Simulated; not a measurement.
Input and command of a plane-wave DFT calculation:

```yaml
crystal:
  lattice:
    - [-2.0076021864, 2.0076021864, 5.3458867283]
    - [2.0076021864, -2.0076021864, 5.3458867283]
    - [2.0076021864, 2.0076021864, -5.3458867283]
  atoms:
    - { symbol: Zr, position: [0.0, 0.0, 0.0] }
    - { symbol: Zr, position: [0.75, 0.25, 0.5] }
    - { symbol: O, position: [0.7806533136, 0.8385430419, 0.0578897283] }
    - { symbol: O, position: [0.20160753, 0.20160753, 0.0] }
    - { symbol: O, position: [0.95160753, 0.45160753, 0.5] }
    - { symbol: O, position: [0.54839247, 0.04839247, 0.5] }
basis:
  ecutwfc: 500
kpoints:
  mp_grid: { grid: [8, 8, 8] }
hamiltonian:
  xc: r2scan
scf:
  occupations: { method: gaussian, width: 0.05 }
output:
  forces: true
  stress: true
  eigenvalues: true
```

```bash
dft run input.yaml --threads 2 --pin off --max-ram 5120MiB --backend cpu --events-out ev --progress --plain --runs-dir out
```

Processor: Intel(R) Xeon(R) 6975P-C (Granite Rapids), 2 threads, on a host shared with other jobs.

How long does it run, and how much memory does it take?

About 16 s on 2 threads of Intel(R) Xeon(R) 6975P-C (Granite Rapids), on a shared host, peak memory 0.75 GiB. It solves 30 bands at 150 k points (the mesh reduced by symmetry) with about 2163 plane waves, in 8 SCF iterations.
